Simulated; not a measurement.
Input and command of a calculation (plane waves; scalar-relativistic PAW potentials unless the input names others):

```yaml
crystal:
  lattice:
    - [-4.3013778827, 4.3013778827, 1.8707192048]
    - [4.3013778827, -4.3013778827, 1.8707192048]
    - [4.3013778827, 4.3013778827, -1.8707192048]
  atoms:
    - { symbol: Ti, position: [0.2925782746, 0.0099397551, 0.3025180297] }
    - { symbol: Ti, position: [0.0099397551, 0.7074217254, 0.7173614805] }
    - { symbol: Ti, position: [0.9900602449, 0.2925782746, 0.2826385195] }
    - { symbol: Ti, position: [0.7074217254, 0.9900602449, 0.6974819703] }
    - { symbol: O, position: [0.4985158226, 0.1521136163, 0.6506294388] }
    - { symbol: O, position: [0.164852091, 0.8423343076, 0.0071863986] }
    - { symbol: O, position: [0.1521136163, 0.5014841774, 0.6535977937] }
    - { symbol: O, position: [0.1576656924, 0.164852091, 0.3225177834] }
    - { symbol: O, position: [0.8423343076, 0.835147909, 0.6774822166] }
    - { symbol: O, position: [0.8478863837, 0.4985158226, 0.3464022063] }
    - { symbol: O, position: [0.835147909, 0.1576656924, 0.9928136014] }
    - { symbol: O, position: [0.5014841774, 0.8478863837, 0.3493705612] }
basis:
  ecutwfc: "520 ev"
kpoints:
  mp_grid: { grid: [8, 8, 8] }
hamiltonian:
  xc: pbe
scf:
  occupations: { method: gaussian, width: 0.02 }
  max_iter: 80
output:
  forces: true
  eigenvalues: true
  stress: true
```

```bash
dft run input.yaml --threads 2 --pin off --max-ram 5120MiB --backend cpu --events-out ev --progress --plain --runs-dir out
```

**Question.** What will the program do with this input?

**Answer.** The program refuses it, because of a cutoff in the wrong unit (basis.ecutwfc: 420 → "520 ev"). With the sound run's settings it is accepted.

Abridged log:
```
Error: YAML parse error: error: line 20 column 12: unknown unit factor `ev` — a unit is read by its exact case: `eV` is a unit here, `ev` is not
  --> <input>:20:12
   |
18 |     - { symbol: O, position: [0.5014841774, 0.8478863837, 0.3493705612] }
19 | basis:
20 |   ecutwfc: "520 ev"
   |            ^ unknown unit factor `ev` — a unit is read by its exact case: `eV` is a unit here, `ev` is not
21 | kpoints:
22 |   mp_grid: { grid: [8, 8, 8] }
   |
```